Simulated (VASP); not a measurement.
Runs of VASP 6.6.1 on ZrH. It takes space group P4_2/mmc (No. 131, tetragonal). Conventional cell: a = 3.243 Å, b = 3.243 Å, c = 4.948 Å, α = 90.00°, β = 90.00°, γ = 90.00°. Around Zr (site symmetry mmm) lie 4 H at 2.04 Å. Around H (site symmetry -4m2) lie 4 Zr at 2.04 Å. 

```csv
task,potentials or basis,cell,k mesh,cutoff (eV),smearing,cutoff of the response function,frequency points,mesh quality,gap on the mesh (eV),pressure (GPa)
single point,"VASP PAW PBE potentials, release 64 (Zr_sv_GW, H_GW)",as given,3 × 3 × 2,450,gaussian 0.02 eV,-,-,coarse,none,-0.4
single point,"VASP PAW PBE potentials, release 64 (Zr_sv_GW, H_GW)",as given,4 × 4 × 3,500,gaussian 0.02 eV,-,-,coarse,none,-0.1
single point,"VASP PAW PBE potentials, release 64 (Zr_sv_GW, H_GW)",as given,4 × 4 × 3,450,gaussian 0.02 eV,-,-,coarse,none,-0.1
single point,"VASP PAW PBE potentials, release 64 (Zr_sv, H)",as given,8 × 8 × 6,520,fermi-dirac 0.05 eV,-,-,not flagged,none,(a)
single point,"VASP PAW PBE potentials, release 64 (Zr_sv, H)","atoms moved at random, drawn with an rms of 0.05 Å",8 × 8 × 6,520,fermi-dirac 0.05 eV,-,-,not flagged,none,1.4
single point,"VASP PAW PBE potentials, release 64 (Zr_sv_GW, H_GW)",as given,4 × 4 × 3,400,gaussian 0.02 eV,-,-,coarse,none,0.2
```

Alike in all rows: level PBE; no spin polarisation.

Q: Fill in the values left out.

A: (a) 1.0.

Caveats: some runs use coarse meshes.

A k mesh can miss the band edges, and the runs leave out spin-orbit coupling on Zr.

A gap of «none» marks a metal or a gap under the smearing width.

Time and hardware: 6 timed runs behind this (PBE single point; inputs of 4 atoms) took 9.7 s to 1.7 min of wall time each (median 28 s), on one MPI rank of various AMD EPYC and Intel Xeon processors. Launch command: `mpirun -np 1 vasp_std > vasp.out`. The hosts were shared with other jobs.
